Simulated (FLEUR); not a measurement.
# LiCl (Fm-3m) in FLEUR: notebook

Runs on LiCl. Level: LDA. Tasks: equation of state.

All numbers are computed with FLEUR MaX-R8.1 (later development tree); they aren't measurements. Logs are shortened: lines on timing, memory, paths and dates and some standing lists are left out, and cuts for length are marked.

## 1. The crystal as given

It takes space group Fm-3m (No. 225, cubic). The conventional cell has a = 5.130 Å, b = 5.130 Å, c = 5.130 Å, α = 90.00°, β = 90.00°, γ = 90.00°. Cl (site symmetry m-3m) is surrounded by 6 Li at 2.56 Å. Li (site symmetry m-3m) is surrounded by 6 Cl at 2.56 Å.

## 2. Equation of state, LDA, 15.86 Å³/atom (volume scaled by 0.94)

Input file inp.xml:

```xml
<?xml version="1.0" encoding="UTF-8" standalone="no"?>
<fleurInput fleurInputVersion="0.39">
   <comment>
      LiCl                                                                                                
   </comment>
   <calculationSetup>
      <cutoffs Kmax="4.21" Gmax="13.0" GmaxXC="13.0" numbands="0"/>
      <scfLoop itmax="60" minDistance="0.00001" maxIterBroyd="15" imix="Anderson" alpha="0.05" precondParam="0.0" spinf="2.0" sdNocoIR="T"/>
      <coreElectrons ctail="T" frcor="F" kcrel="0" coretail_lmax="0"/>
      <xcFunctional name="vwn" relativisticCorrections="F"/>
      <magnetism jspins="1"/>
      <soc l_soc="F" theta="0.0" phi="0.0" spav="F"/>
      <expertModes spex="0" secvar="F"/>
      <geometryOptimization l_f="F" forcealpha="1.0" forcemix="BFGS" epsdisp="0.00001" epsforce="0.00001"/>
      <ldaU l_linMix="F" mixParam="0.05" spinf="1.0"/>
   </calculationSetup>
   <cell>
      <bzIntegration valenceElectrons="10.0" mode="hist" fermiSmearingEnergy="0.00183747">
         <kPointListSelection listName="default-1"/>
         <!-- k-points included here -->
         <xi:include xmlns:xi="http://www.w3.org/2001/XInclude" href="kpts.xml"> </xi:include>
      </bzIntegration>
      <!-- symmetry operations included here -->
      <xi:include xmlns:xi="http://www.w3.org/2001/XInclude" href="sym.xml"> </xi:include>
      <bulkLattice scale="0.9795861087">
         <bravaisMatrix>
            <row-1>    0.0000000000000000     4.8467128725903423     4.8467128725903423</row-1>
            <row-2>    4.8467128725903423     0.0000000000000000     4.8467128725903423</row-2>
            <row-3>    4.8467128725903423     4.8467128725903423     0.0000000000000000</row-3>
         </bravaisMatrix>
      </bulkLattice>
   </cell>
   <atomSpecies>
      <species name="Chlorine (Cl)" element="Cl" atomicNumber="17">
         <mtSphere radius="2.33" gridPoints="793" logIncrement="0.015"/>
         <atomicCutoffs lmax="10" lnonsphr="10"/>
         <electronConfig flipSpins="F">
            <coreConfig>(1s1/2) (2s1/2) (2p1/2) (2p3/2)</coreConfig>
            <valenceConfig>(3s1/2) (3p1/2) (3p3/2)</valenceConfig>
            <stateOccupation state="(3p1/2)" spinUp="0.833333" spinDown="0.833333"/>
            <stateOccupation state="(3p3/2)" spinUp="1.666667" spinDown="1.666667"/>
         </electronConfig>
         <energyParameters s="3" p="3" d="3" f="4"/>
         <lo type="SCLO" l="0" n="3" eDeriv="2"/>
         <lo type="SCLO" l="1" n="3" eDeriv="2"/>
         <lo type="SCLO" l="2" n="3" eDeriv="2"/>
         <lo type="SCLO" l="3" n="4" eDeriv="2"/>
      </species>
      <species name="Lithium (Li)" element="Li" atomicNumber="3">
         <mtSphere radius="2.02" gridPoints="687" logIncrement="0.014"/>
         <atomicCutoffs lmax="8" lnonsphr="8"/>
         <electronConfig flipSpins="F">
            <coreConfig></coreConfig>
            <valenceConfig>(1s1/2) (2s1/2)</valenceConfig>
            <stateOccupation state="(2s1/2)" spinUp="0.500000" spinDown="0.500000"/>
         </electronConfig>
         <energyParameters s="2" p="2" d="3" f="4"/>
         <lo type="SCLO" l="0" n="1" eDeriv="0"/>
         <lo type="SCLO" l="1" n="2" eDeriv="2"/>
         <lo type="SCLO" l="2" n="3" eDeriv="2"/>
      </species>
   </atomSpecies>
   <atomGroups>
      <atomGroup species="Chlorine (Cl)">
         <relPos label="                   1">1.000/2.000 1.000/2.000 1.000/2.000</relPos>
         <force calculate="T" relaxXYZ="TTT"/>
      </atomGroup>
      <atomGroup species="Lithium (Li)">
         <relPos label="                   2">.0000000000 .0000000000 .0000000000</relPos>
         <force calculate="T" relaxXYZ="TTT"/>
      </atomGroup>
   </atomGroups>
   <output dos="F" band="F" slice="F">
      <checks vchk="F" cdinf="F"/>
      <bandDOS minEnergy="-.5*Htr" maxEnergy="0.5*Htr" sigma="0.015" storeEVData="T"/>
      <vacuumDOS vacdos="F" integ="F" star="F" nstars="0" locx1="0.0" locy1="0.0" locx2="0.0" locy2="0.0" nstm="0" tworkf="0.0"/>
      <unfoldingBand unfoldBand="F" supercellX="1" supercellY="1" supercellZ="1"/>
      <plotting iplot="0" polar="F">
         <plot TwoD="T" vec1="  1.0  0.0  0.0" vec2="  0.0  1.0  0.0" vec3="  0.0  0.0  1.0" zero="  0.0  0.0  0.0" file="plot"/>
      </plotting>
      <chargeDensitySlicing numkpt="0" minEigenval="0.0" maxEigenval="0.0" nnne="0" pallst="F"/>
      <specialOutput eonly="F"/>
      <moessbauerParams electricFieldGradient="T" isomerShift="T" coreHyperfine="T" valenceHyperfine="T"/>
      <magneticCircularDichroism mcd="F" energyLo="-10.0" energyUp="0.0"/>
   </output>
  <!-- We include the file relax.xml here to enable relaxations (see documentation) -->
  <xi:include xmlns:xi="http://www.w3.org/2001/XInclude" href="relax.xml"> <xi:fallback/> </xi:include>
</fleurInput>
```

Potentials or basis: all-electron, FLAPW.

The run is started by

```console
$ inpgen -f crystal.txt -profile fastHighL
$ # inp.xml edited to the form shown
$ fleur_MPI
```

Standard output:

```text
Welcome to FLEUR        (www.flapw.de)
      MaX-Release 8.1          (www.max-centre.eu)

 ========== k-point set info ==========
 Selected k-point list: default-1
 k-point list type: mesh
 9 x 9 x 9
 Number of k points: 35

 ------------Calculation Setup---------------------------
 Number of MPI-tasks      :            1
 Number of PE/node        :            1
 Number of OMP-threads    :            1
 Most efficient MPI parallelization for:
           1           5           7          35
 Additional eigenvalue parallelization possible
 Number of basis functions:          339
 Approximate size of matrices (H+S) per k-point:         0.002 GB
 --------------------------------------------------------
Nuclear radius smaller than smallest radial mesh point for atom type 2 -- skipping its core isomer shift
Nuclear radius smaller than smallest radial mesh point for atom type 2 -- skipping its isomer shift
 Iteration:     1   Distance:       3.75016877 me/bohr^3
Nuclear radius smaller than smallest radial mesh point for atom type 2 -- skipping its core isomer shift
Nuclear radius smaller than smallest radial mesh point for atom type 2 -- skipping its isomer shift
 Iteration:     2   Distance:       3.41313836 me/bohr^3
Nuclear radius smaller than smallest radial mesh point for atom type 2 -- skipping its core isomer shift
Nuclear radius smaller than smallest radial mesh point for atom type 2 -- skipping its isomer shift
 Iteration:     3   Distance:       1.41230900 me/bohr^3
Nuclear radius smaller than smallest radial mesh point for atom type 2 -- skipping its core isomer shift
Nuclear radius smaller than smallest radial mesh point for atom type 2 -- skipping its isomer shift
 Iteration:     4   Distance:       0.29416618 me/bohr^3
Nuclear radius smaller than smallest radial mesh point for atom type 2 -- skipping its core isomer shift
Nuclear radius smaller than smallest radial mesh point for atom type 2 -- skipping its isomer shift
 Iteration:     5   Distance:       0.25053625 me/bohr^3
Nuclear radius smaller than smallest radial mesh point for atom type 2 -- skipping its core isomer shift
Nuclear radius smaller than smallest radial mesh point for atom type 2 -- skipping its isomer shift
 Iteration:     6   Distance:       0.01939388 me/bohr^3
Nuclear radius smaller than smallest radial mesh point for atom type 2 -- skipping its core isomer shift
Nuclear radius smaller than smallest radial mesh point for atom type 2 -- skipping its isomer shift
 Iteration:     7   Distance:       0.02450005 me/bohr^3
Nuclear radius smaller than smallest radial mesh point for atom type 2 -- skipping its core isomer shift
Nuclear radius smaller than smallest radial mesh point for atom type 2 -- skipping its isomer shift
 Iteration:     8   Distance:       0.00384177 me/bohr^3
Nuclear radius smaller than smallest radial mesh point for atom type 2 -- skipping its core isomer shift
Nuclear radius smaller than smallest radial mesh point for atom type 2 -- skipping its isomer shift
 Iteration:     9   Distance:       0.00255007 me/bohr^3
Nuclear radius smaller than smallest radial mesh point for atom type 2 -- skipping its core isomer shift
Nuclear radius smaller than smallest radial mesh point for atom type 2 -- skipping its isomer shift
 Iteration:    10   Distance:       0.00029764 me/bohr^3
Nuclear radius smaller than smallest radial mesh point for atom type 2 -- skipping its core isomer shift
Nuclear radius smaller than smallest radial mesh point for atom type 2 -- skipping its isomer shift
 Iteration:    11   Distance:       0.00000500 me/bohr^3

 ********************************************************************
 Run finished successfully
 Stop message:
   all done
 ********************************************************************
```

Wall time 17 s (1 thread of Arm Neoverse V1, shared host); peak memory 0.05 GiB.

Results:

| Property | Result |
| --- | --- |
| Free energy | -12728.3287 eV |
| Band gap on the k mesh | 6.36 eV, direct |
| Valence electrons inside the program's atomic spheres | Cl 6.03; Li 2.22 (radii Cl 2.33, Li 2.02 bohr) |

Caveat: an odd mesh through Γ misses points on the zone boundary, where band edges often lie.

## 3. Equation of state, LDA, 16.20 Å³/atom (volume scaled by 0.96)

Changes to inp.xml since step 2:

```diff
@@ -24,3 +24,3 @@
       <xi:include xmlns:xi="http://www.w3.org/2001/XInclude" href="sym.xml"> </xi:include>
-      <bulkLattice scale="0.9795861087">
+      <bulkLattice scale="0.9864848297">
          <bravaisMatrix>
```

Potentials or basis: all-electron, FLAPW.

The run is started by

```console
$ inpgen -f crystal.txt -profile fastHighL
$ # inp.xml edited to the form shown
$ fleur_MPI
```

It took 18 s on 1 thread of Arm Neoverse V1, shared host; peak memory 0.05 GiB.

Results (log left out):

* Free energy: -12728.3214 eV
* Band gap on the k mesh: 6.23 eV, direct
* Valence electrons inside the program's atomic spheres: Cl 6.03; Li 2.21 (radii Cl 2.33, Li 2.02 bohr)

Caveat: an odd mesh through Γ misses points on the zone boundary, where band edges often lie.

## 4. Equation of state, LDA, 16.87 Å³/atom

Changes to inp.xml since step 3:

```diff
@@ -24,3 +24,3 @@
       <xi:include xmlns:xi="http://www.w3.org/2001/XInclude" href="sym.xml"> </xi:include>
-      <bulkLattice scale="0.9864848297">
+      <bulkLattice scale="1.0000000000">
          <bravaisMatrix>
```

The run is started by

```console
$ inpgen -f crystal.txt -profile fastHighL
$ # inp.xml edited to the form shown
$ fleur_MPI
```

It took 19 s on 1 thread of Arm Neoverse V1, shared host; peak memory 0.05 GiB.

Results (log left out):

```yaml
Free_energy: -12728.2987 eV
Band_gap_on_the_k_mesh: 5.99 eV, direct
Valence_electrons_inside_the_program's_atomic_spheres: Cl 6.01; Li 2.19 (radii Cl 2.33, Li 2.02 bohr)
```

Caveat: an odd mesh through Γ misses points on the zone boundary, where band edges often lie.

## 5. Equation of state, LDA, 17.55 Å³/atom (volume scaled by 1.04)

Changes to inp.xml since step 4:

```diff
@@ -24,3 +24,3 @@
       <xi:include xmlns:xi="http://www.w3.org/2001/XInclude" href="sym.xml"> </xi:include>
-      <bulkLattice scale="1.0000000000">
+      <bulkLattice scale="1.0131594038">
          <bravaisMatrix>
```

The run is started by

```console
$ inpgen -f crystal.txt -profile fastHighL
$ # inp.xml edited to the form shown
$ fleur_MPI
```

It took 20 s on 1 thread of Arm Neoverse V1, shared host; peak memory 0.05 GiB.

The run converged. Its results:

```yaml
Free_energy: -12728.2673 eV
Band_gap_on_the_k_mesh: 5.77 eV, direct
Valence_electrons_inside_the_program's_atomic_spheres: Cl 6.00; Li 2.18 (radii Cl 2.33, Li 2.02 bohr)
```

Caveat: an odd mesh through Γ misses points on the zone boundary, where band edges often lie.

## 6. Equation of state, LDA, 17.88 Å³/atom (volume scaled by 1.06)

Changes to inp.xml since step 5:

```diff
@@ -24,3 +24,3 @@
       <xi:include xmlns:xi="http://www.w3.org/2001/XInclude" href="sym.xml"> </xi:include>
-      <bulkLattice scale="1.0131594038">
+      <bulkLattice scale="1.0196128224">
          <bravaisMatrix>
```

Potentials or basis: all-electron, FLAPW.

The run is started by

```console
$ inpgen -f crystal.txt -profile fastHighL
$ # inp.xml edited to the form shown
$ fleur_MPI
```

Run time: 20 s. Hardware: 1 thread of Arm Neoverse V1, shared host; peak memory 0.05 GiB.

It converged, with:

```
Free energy                                           : -12728.2490 eV
Band gap on the k mesh                                : 5.67 eV, direct
Valence electrons inside the program's atomic spheres : Cl 6.00; Li 2.17 (radii Cl 2.33, Li 2.02 bohr)
```

Caveat: an odd mesh through Γ misses points on the zone boundary, where band edges often lie.

## 7. Equation of state, LDA

Potentials or basis: all-electron, FLAPW.

No new run: the results of the series are fitted here.

What came out:

```
Equilibrium volume : 15.29 Å³/atom (rough: see the caveat)
Bulk modulus       : 41 GPa (rough)
```

Energy against volume, from the lowest point:
| volume (Å³/atom) | energy (meV/atom) |
| --- | --- |
| 15.859 | 0.00 |
| 16.196 | 3.66 |
| 16.871 | 14.97 |
| 17.546 | 30.66 |
| 17.883 | 39.86 |

Caveat: the minimum lies near or beyond the end of the volumes run.
